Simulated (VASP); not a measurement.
Input of a VASP 6.6.1 run:

INCAR

```
SYSTEM = Mg3Sb2
PREC = Accurate
ENCUT = 600
EDIFF = 1E-6
ISMEAR = -1
SIGMA = 0.05
LREAL = .False.
LASPH = .True.
NELM = 80
ALGO = Normal
ISIF = 3
LWAVE = .False.
LCHARG = .False.
GGA = BF
LUSE_VDW = .True.
ZAB_VDW = -1.8867
IBRION = 2
NSW = 60
EDIFFG = -0.01
```

Contents of KPOINTS:

```
regular mesh
0
Gamma
  7 7 4
  0 0 0
```

POSCAR

```
Mg3Sb2
1.0
    4.5820000000      0.0000000000      0.0000000000
   -2.2910000000      3.9681284001      0.0000000000
    0.0000000000      0.0000000000      7.2440000000
Sb Mg
2 3
Direct
    0.6666666667      0.3333333333      0.7650000000
    0.3333333333      0.6666666667      0.2350000000
    0.0000000000      0.0000000000      0.0000000000
    0.6666666667      0.3333333333      0.3700000000
    0.3333333333      0.6666666667      0.6300000000
```

Potentials or basis: VASP PAW PBE potentials, release 64 (Sb, Mg).

Run with:

```sh
$ cat potpaw_PBE.64/Sb/POTCAR potpaw_PBE.64/Mg/POTCAR > POTCAR
$ mpirun -np 1 vasp_std > vasp.out
```

(1) Predict the band gap on the k mesh.

(2) What does it give for the space group after relaxing (to 0.05 Å)?

Results:

(1) 0.24 eV, indirect (least direct gap 1.04 eV).

(2) P-3m1 (No. 164).

Caveat: spin-orbit coupling is left out, which moves the levels of the heavy elements; an odd mesh through Γ misses points on the zone boundary, where band edges often lie.

Run time: the BEEF-vdW cell relaxation behind this (5 atoms in its input) needed 16 min of wall time on one MPI rank of Intel Xeon Platinum 8375C (Ice Lake). The host was shared with other jobs.
